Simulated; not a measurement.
## ¹⁷O NMR of the central transition in Na₃MgPCO₇

Cell: an entry of the Crystallography Open Database (COD; perhaps a calculated or model structure), its atoms then relaxed with PBE in this cell.

```cif
data_Na3MgPCO7
_symmetry_space_group_name_H-M 'P2_1/m'
_symmetry_Int_Tables_number 11
_cell_length_a 5.1560
_cell_length_b 6.6165
_cell_length_c 8.8266
_cell_angle_alpha 90.000
_cell_angle_beta 90.308
_cell_angle_gamma 90.000
loop_
_atom_site_label
_atom_site_type_symbol
_atom_site_symmetry_multiplicity
_atom_site_Wyckoff_symbol
_atom_site_fract_x
_atom_site_fract_y
_atom_site_fract_z
Na1 Na 4 f 0.7488 0.9943 0.2651
Na5 Na 2 e 0.7630 0.2500 0.9184
Mg Mg 2 e 0.7822 0.7500 0.6466
P P 2 e 0.7074 0.2500 0.5852
C C 2 e 0.7299 0.7500 0.9369
O13 O 2 e 0.9573 0.7500 0.8747
O15 O 2 e 0.5267 0.7500 0.8493
O17 O 2 e 0.7063 0.7500 0.0822
O19 O 4 f 0.7793 0.4383 0.6820
O23 O 2 e 0.8503 0.2500 0.4317
O25 O 2 e 0.5909 0.7500 0.4462
```

One atom of each set is listed.

All values are calculated (DFT, PBE, plane waves and PAW, scalar-relativistic, 420 eV cutoff, Γ-centred 4×3×2 k-points, Fermi–Dirac smearing 0.02 eV), not measured.

¹⁷O has I = 5/2 and Q = -25.58 mb (Pyykkö 2018); at 11.7 T its Larmor frequency is ν₀ = 67.6 MHz. Only the quadrupole interaction is simulated: positions count from each site's isotropic chemical shift, and shift anisotropy, dipolar and J coupling are left out.

Problem. Simulate the second-order pattern (static powder, Gaussian broadening 2 kHz) of site O15 (1 C at 1.30 Å, 1 Mg at 2.23 Å, 2 Na at 2.43 Å; also 1 Na at 2.54 Å).

Solution. The calculation gives C_Q = -7.27 MHz and η = 0.75, so ν_Q = 1.09 MHz and the centre of gravity lies at -82.6 ppm (-5.58 kHz).

```
offset (kHz)  height
      -29.74       0
      -27.75      13
      -25.76      33
      -23.76      36
      -21.77      38
      -19.78      40
      -17.79      42
      -15.80      45
      -13.80      49
      -11.81      53
       -9.82      58
       -7.83      66
       -5.83      80
       -3.84     100
       -1.85      90
        0.14      87
        2.13      95
        4.13      86
        6.12      47
        8.11      37
       10.10      33
       12.09      29
       14.09      11
       16.08       0
```

The relaxation (7 steps) took 2.2 min of wall time (2.2 min of CPU time) and 0.75 GiB at its peak, on 1 thread of Arm Neoverse V2 (aarch64; 8 cores open to the job, memory cap 3.0 GiB, no GPU), a shared host with a load of 0.2 a core.
